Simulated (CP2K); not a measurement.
# HgS (F-43m) in CP2K: a series of runs

Runs on HgS. Level: PBE. Tasks: single point.

All numbers are computed with CP2K 2026.2; they aren't measurements. Logs are shortened: lines on timing, memory, paths and dates and some standing lists are left out, and cuts for length are marked.

## Step 1: The crystal as given

Symmetry: F-43m, No. 216, cubic system. The conventional cell has a = 5.852 Å, b = 5.852 Å, c = 5.852 Å, α = 90.00°, β = 90.00°, γ = 90.00°. Around Hg (site symmetry -43m) lie 4 S at 2.53 Å. S (site symmetry -43m) is surrounded by 4 Hg at 2.53 Å.

Measurements of this composition are mostly on another form, of space group No. 152.

## Step 2: Single point, PBE

The input, hgs_scf.inp:

```
&GLOBAL
  PROJECT hgs_scf
  RUN_TYPE ENERGY_FORCE
  PRINT_LEVEL LOW
&END GLOBAL
&FORCE_EVAL
  METHOD QS
  STRESS_TENSOR ANALYTICAL
  &DFT
    BASIS_SET_FILE_NAME BASIS_MOLOPT_UZH
    POTENTIAL_FILE_NAME POTENTIAL_UZH
    &MGRID
      CUTOFF 450
      REL_CUTOFF 60
      NGRIDS 4
    &END MGRID
    &QS
      METHOD GPW
      EPS_DEFAULT 1.0E-10
    &END QS
    &KPOINTS
      SCHEME MONKHORST-PACK 8 8 8
      GAMMA_CENTERED T
      SYMMETRY T
      SYMMETRY_BACKEND SPGLIB
    &END KPOINTS
    &SCF
      SCF_GUESS ATOMIC
      EPS_SCF 1.0E-6
      MAX_SCF 100
      ADDED_MOS 10
      CHOLESKY OFF
      EPS_EIGVAL 1.0E-7
      &DIAGONALIZATION ON
        ALGORITHM STANDARD
      &END DIAGONALIZATION
      &MIXING ON
        METHOD BROYDEN_MIXING
        ALPHA 0.4
        BETA 1.5
        NBUFFER 8
      &END MIXING
      &SMEAR ON
        METHOD GAUSSIAN
        SIGMA [eV] 0.028000000000000004
      &END SMEAR
    &END SCF
    &XC
      &XC_FUNCTIONAL PBE
      &END XC_FUNCTIONAL
    &END XC
    &PRINT
      &KPOINTS ON
      &END KPOINTS
      &MULLIKEN ON
      &END MULLIKEN
      &MO ON
        ENERGIES T
        OCCUPATION_NUMBERS T
        &EACH
          QS_SCF 0
        &END EACH
        ADD_LAST NUMERIC
      &END MO
    &END PRINT
  &END DFT
  &SUBSYS
    &CELL
      ABC 4.1377767515 4.1377767515 4.1377767515
      ALPHA_BETA_GAMMA 59.9999999997 60.0000000004 60.0000000007
      PERIODIC XYZ
    &END CELL
    &COORD
      SCALED
      Hg  0.0000000000 0.0000000000 0.0000000000
      S   0.7500000000 0.7500000000 0.7500000000
    &END COORD
    &KIND Hg
      BASIS_SET TZVP-MOLOPT-PBE-GTH-q12
      POTENTIAL GTH-PBE-q12
    &END KIND
    &KIND S
      BASIS_SET TZVP-MOLOPT-PBE-GTH-q6
      POTENTIAL GTH-PBE-q6
    &END KIND
    &PRINT
      &ATOMIC_COORDINATES ON
      &END ATOMIC_COORDINATES
      &CELL ON
      &END CELL
      &SYMMETRY ON
      &END SYMMETRY
    &END PRINT
  &END SUBSYS
  &PRINT
    &FORCES ON
    &END FORCES
    &STRESS_TENSOR ON
    &END STRESS_TENSOR
  &END PRINT
&END FORCE_EVAL
```

Potentials or basis: POTENTIAL_UZH Hg GTH-PBE-q12, S GTH-PBE-q6; TZVP-MOLOPT-PBE-GTH basis.

On the command line:

```sh
$ OMP_NUM_THREADS=1 cp2k.psmp -i hgs_scf.inp -o hgs_scf.out
```

hgs_scf.out:

```text

 CP2K| version string:                                       CP2K version 2026.2
 CP2K| Input file name                                               hgs_scf.inp

 GLOBAL| Force Environment number                                              1
 GLOBAL| Basis set file name                                    BASIS_MOLOPT_UZH
 GLOBAL| Potential file name                                       POTENTIAL_UZH
 GLOBAL| MM Potential file name                                     MM_POTENTIAL
 GLOBAL| Coordinate file name                                      __STD_INPUT__
 GLOBAL| Method name                                                        CP2K
 GLOBAL| Project name                                                    hgs_scf
 GLOBAL| Run type                                                   ENERGY_FORCE
 GLOBAL| FFT library                                                       FFTW3
 GLOBAL| Diagonalization library                                       ScaLAPACK
 GLOBAL| Cholesky decomposition library                                ScaLAPACK
 GLOBAL| DGEMM library                                                      BLAS
 GLOBAL| Direct generalized diagonalization requested                          F
 GLOBAL| Matrix multiplication library                                 ScaLAPACK
 GLOBAL| Global print level                                                  LOW
 GLOBAL| Total number of message passing processes                             1
 GLOBAL| Number of threads for this process                                    1
 GLOBAL| CPU model name                                 Intel(R) Xeon(R) 6975P-C

 CELL| Volume [angstrom^3]:                                            50.094053
 CELL| Vector a [angstrom]:       4.138     0.000     0.000   |a| =     4.137777
 CELL| Vector b [angstrom]:       2.069     3.583     0.000   |b| =     4.137777
 CELL| Vector c [angstrom]:       2.069     1.194     3.378   |c| =     4.137777
 CELL| Angle (b,c), alpha [degree]:                                    60.000000
 CELL| Angle (a,c), beta  [degree]:                                    60.000000
 CELL| Angle (a,b), gamma [degree]:                                    60.000000
 CELL| Numerically orthorhombic:                                              NO
 CELL| Periodicity                                                           XYZ

 CELL_REF| Volume [angstrom^3]:                                        50.094053
 CELL_REF| Vector a [angstrom     4.138     0.000     0.000   |a| =     4.137777
 CELL_REF| Vector b [angstrom     2.069     3.583     0.000   |b| =     4.137777
 CELL_REF| Vector c [angstrom     2.069     1.194     3.378   |c| =     4.137777
 CELL_REF| Angle (b,c), alpha [degree]:                                60.000000
 CELL_REF| Angle (a,c), beta  [degree]:                                60.000000
 CELL_REF| Angle (a,b), gamma [degree]:                                60.000000
 CELL_REF| Numerically orthorhombic:                                          NO
 CELL_REF| Periodicity                                                       XYZ

 GENERATE|  Preliminary Number of Bonds generated:                             0
 GENERATE|  Achieved consistency in connectivity generation.

 *******************************************************************************
 *******************************************************************************
 **            Copyright (C) by CP2K developers group (2000-2026)             **
 *******************************************************************************

 TOTAL NUMBERS AND MAXIMUM NUMBERS

  Total number of            - Atomic kinds:                                   2
                             - Atoms:                                          2
                             - Shell sets:                                     2
                             - Shells:                                        17
                             - Primitive Cartesian functions:                 10
                             - Cartesian basis functions:                     58
                             - Spherical basis functions:                     51

  Maximum angular momentum of- Orbital basis functions:                        3
                             - Local part of the GTH pseudopotential:          0
                             - Non-local part of the GTH pseudopotential:      4

 MODULE QUICKSTEP: ATOMIC COORDINATES IN ANGSTROM

   Atom Kind Element         X             Y             Z       Z(eff)     Mass
      1    1 Hg   80      0.000000      0.000000      0.000000  12.0000 200.5900
      2    2 S    16      6.206665      3.583420      2.533860   6.0000  32.0650

 Crystal Symmetry Information
       International Symbol:                                               F-43m
[... 15 lines left out ...]
                        level_shift [a.u.]:                             0.000000
                        added MOs                                        10    0
                        --------------------------------------------------------
                        Mixing method:                            BROYDEN_MIXING
                                                charge density mixing in g-space
                        --------------------------------------------------------
                        Smear method:                                   GAUSSIAN
                        Smearing width (sigma) [a.u.]:                  1.03E-03
                        Accuracy threshold:                             1.00E-10
                        --------------------------------------------------------
                        No outer SCF

 *******************************************************************************
                                    Kpoints
 *******************************************************************************
 BRILLOUIN| K-point scheme                                        Monkhorst-Pack
 BRILLOUIN| K-Point grid                                             8    8    8
 BRILLOUIN| Gamma-centered k-point mesh                                     ON
 BRILLOUIN| K-point symmetry accuracy                               0.100000E-05
 BRILLOUIN| K-Point point group symmetrization                                ON
 BRILLOUIN| Symmetry backend                                             SPGLIB
 BRILLOUIN| Symmetry reduction method                                    SPGLIB
 BRILLOUIN| Wavefunction type                                            COMPLEX
 BRILLOUIN| List of Kpoints [2 Pi/Bohr]                                       29
 BRILLOUIN| Number           Weight            X              Y              Z
 BRILLOUIN|     1           0.01562       -0.37500       -0.37500       -0.37500
 BRILLOUIN|     2           0.04688       -0.37500       -0.37500       -0.25000
 BRILLOUIN|     3           0.04688       -0.37500       -0.37500       -0.12500
 BRILLOUIN|     4           0.01172       -0.37500       -0.37500        0.00000
 BRILLOUIN|     5           0.04688       -0.37500       -0.37500        0.12500
 BRILLOUIN|     6           0.02344       -0.37500       -0.37500        0.25000
[... 21 lines left out ...]
 BRILLOUIN|    28           0.00781        0.00000        0.00000        0.50000
 BRILLOUIN|    29           0.00586        0.00000        0.50000        0.50000
 *******************************************************************************

 Extrapolation method: initial_guess

 Number of electrons:                                                         18
 Number of occupied orbitals:                                                  9
 Number of molecular orbitals:                                                19

 Number of orbital functions:                                                 51
 Number of independent orbital functions:                                     51

 SCF WAVEFUNCTION OPTIMIZATION

  Step     Update method      Time    Convergence         Total energy    Change
  ------------------------------------------------------------------------------
     1 NoMix/Diag. 0.40E+00    1.7     1.49340442       -51.4452562409 -5.14E+01
     2 Broy./Diag. 0.40E+00    1.7     0.06133707       -51.4367300175  8.53E-03
     3 Broy./Diag. 0.40E+00    1.6     0.12867639       -51.3797264587  5.70E-02
     4 Broy./Diag. 0.40E+00    1.6     0.00287499       -51.3454803468  3.42E-02
     5 Broy./Diag. 0.40E+00    1.6     0.00146024       -51.3428459986  2.63E-03
     6 Broy./Diag. 0.40E+00    1.6     0.00168786       -51.3312575070  1.16E-02
     7 Broy./Diag. 0.40E+00    1.6     0.00030625       -51.3253477706  5.91E-03
     8 Broy./Diag. 0.40E+00    1.6     0.00049548       -51.3274264515 -2.08E-03
     9 Broy./Diag. 0.40E+00    1.6     0.00012514       -51.3291596745 -1.73E-03
    10 Broy./Diag. 0.40E+00    1.6     0.00003082       -51.3287478062  4.12E-04
    11 Broy./Diag. 0.40E+00    1.6     0.00000955       -51.3286402850  1.08E-04
    12 Broy./Diag. 0.40E+00    1.6     0.00000110       -51.3286599390 -1.97E-05
    13 Broy./Diag. 0.40E+00    1.6     0.00000243       -51.3286563245  3.61E-06
    14 Broy./Diag. 0.40E+00    1.6     0.00000066       -51.3286529059  3.42E-06

  *** SCF run converged in    14 steps ***

  Electronic density on regular grids:        -17.9999999995        0.0000000005
  Core density on regular grids:               17.9999999977       -0.0000000023
  Total charge density on r-space grids:       -0.0000000018
  Total charge density g-space grids:          -0.0000000018

  Overlap energy of the core charge distribution:               0.00000000081817
  Self energy of the core charge distribution:                -95.43622678994531
  Core Hamiltonian energy:                                     27.36833306703404
  Hartree energy:                                              24.96089266488721
  Exchange-correlation energy:                                 -8.22164874839795
  Smearing free energy correction:                             -0.00000310025416
  Fermi energy:                                                 0.16267702825117

  Total energy:                                               -51.32865290585799
  Total energy (extrapolated to sigma->0):                    -51.32865135573091

 MO| EIGENVALUES AND OCCUPATION NUMBERS FOR K POINT 1
 MO|
 MO|  Index      Eigenvalue [a.u.]        Eigenvalue [eV]             Occupation
 MO|      1              -0.310189              -8.440680               2.000000
 MO|      2              -0.093181              -2.535591               2.000000
 MO|      3              -0.093181              -2.535590               2.000000
 MO|      4              -0.077395              -2.106012               2.000000
 MO|      5              -0.064334              -1.750611               2.000000
 MO|      6              -0.064334              -1.750611               2.000000
[... 349 lines left out ...]
 MO|     18               0.756095              20.574395               0.000000
 MO|     19               0.815547              22.192168               0.000000
 MO| Sum:                                                              18.000000
 MO| E(Fermi):            0.162677 a.u.          4.426667 eV
 MO| Band gap:            0.154841 a.u.          4.213427 eV

 [... the levels of further k-points ...]

 !-----------------------------------------------------------------------------!
                     Mulliken Population Analysis

 #  Atom  Element  Kind  Atomic population                           Net charge
       1     Hg       1         11.372657                              0.627343
       2     S        2          6.627343                             -0.627343
 # Total charge                             18.000000                 -0.000000

 !-----------------------------------------------------------------------------!

 ENERGY| Total FORCE_EVAL ( QS ) energy [hartree]            -51.328650458490593

 FORCES| Atomic forces [hartree/bohr]
 FORCES|   Atom     x               y               z               |f|
 FORCES|      1 -4.40069282E-10  2.31542033E-08  5.49799740E-09   2.38020748E-08
 FORCES|      2  3.84291824E-10 -2.31864215E-08 -5.52075112E-09   2.38377120E-08
 FORCES| Sum    -5.57774582E-11 -3.22182171E-11 -2.27537224E-11
 FORCES| Total atomic force                                       6.83144950E-11

 STRESS| Analytical stress tensor [bar]
 STRESS|                        x                   y                   z
 STRESS|      x        5.07005006915E+04   9.08999777837E-03  -1.31119880359E-03
 STRESS|      y        9.08999777837E-03   5.07001632583E+04   4.31724701558E-02
 STRESS|      z       -1.31119880359E-03   4.31724701558E-02   5.07005729430E+04
 STRESS| 1/3 Trace                                             5.07004122976E+04
 STRESS| Determinant                                           1.30327022444E+14

 STRESS| Eigenvectors and eigenvalues of the analytical stress tensor [bar]
 STRESS|                        1                   2                   3
 STRESS| Eigenvalues   5.07001585121E+04   5.07005009359E+04   5.07005774448E+04
 STRESS|      x          -0.026809511300      0.999629391608     -0.004725413944
 STRESS|      y           0.994251520392      0.027154867353      0.103568949869
 STRESS|      z          -0.103658884335      0.001921617067      0.994611051158
```

It took 27 s on 1 thread of Intel Xeon 6975P-C (Granite Rapids), shared host; peak memory 0.34 GiB.

What came out:

| Quantity | Value |
| --- | --- |
| Free energy | -1396.7236 eV |
| Pressure | 5.1 GPa |
| Band gap on the k mesh | none (metal or under the smearing width) |
| Mulliken charges | Hg +0.63; S -0.63 e |

Caveat: Mulliken charges move with the basis; the basis of atomic orbitals isn't converged, which shifts pressures, moduli and gaps. The run has no spin-orbit coupling, so splittings on Hg are missing.

## Step 3: Single point, PBE

hgs_scf.inp: that of step 2 with these lines changed.

```diff
@@ -14,3 +14,3 @@
       REL_CUTOFF 60
-      NGRIDS 4
+      NGRIDS 5
     &END MGRID
@@ -44,3 +44,3 @@
         METHOD GAUSSIAN
-        SIGMA [eV] 0.028000000000000004
+        SIGMA [eV] 0.03
       &END SMEAR
@@ -64,2 +64,7 @@
       &END MO
+      &LOWDIN ON
+      &END LOWDIN
+      &HIRSHFELD ON
+        SHAPE_FUNCTION DENSITY
+      &END HIRSHFELD
     &END PRINT
@@ -68,4 +73,5 @@
     &CELL
-      ABC 4.1377767515 4.1377767515 4.1377767515
-      ALPHA_BETA_GAMMA 59.9999999997 60.0000000004 60.0000000007
+      A 4.1377767515 0.0000000000 0.0000000000
+      B 2.0688883757 3.5834197820 0.0000000000
+      C 2.0688883757 1.1944732607 3.3784805702
       PERIODIC XYZ
@@ -90,4 +96,2 @@
       &END CELL
-      &SYMMETRY ON
-      &END SYMMETRY
     &END PRINT
```

Potentials or basis: POTENTIAL_UZH Hg GTH-PBE-q12, S GTH-PBE-q6; TZVP-MOLOPT-PBE-GTH basis.

On the command line:

```sh
$ OMP_NUM_THREADS=1 cp2k.psmp -i hgs_scf.inp -o hgs_scf.out
```

It took 29 s on 1 thread of Intel Xeon 6975P-C (Granite Rapids), shared host; peak memory 0.34 GiB.

The run converged. Its results:

| Item | Value |
| --- | --- |
| Free energy | -1396.7236 eV |
| Pressure | 5.1 GPa |
| Band gap on the k mesh | none (metal or under the smearing width) |
| Mulliken charges | Hg +0.63; S -0.63 e |
| Hirshfeld charges | Hg +0.23; S -0.23 e |

Levels at points of the mesh, in eV from the Fermi level:
| k point | band 7 | band 8 | band 9 | band 10 | band 11 | band 12 |
| --- | --- | --- | --- | --- | --- | --- |
| (0.00, 0.00, 0.00) | -0.45 | -0.01 | -0.01 | -0.01 | 6.02 | 6.02 |
| (0.00, 0.00, 0.50) | -5.56 | -1.00 | -1.00 | 1.59 | 6.80 | 6.80 |
| (0.00, 0.50, 0.50) | -4.89 | -2.37 | -2.37 | 3.25 | 3.44 | 8.60 |

Caveat: Mulliken charges move with the basis; the basis of atomic orbitals isn't converged, which shifts pressures, moduli and gaps. Spin-orbit coupling is left out, which matters for the levels of Hg.
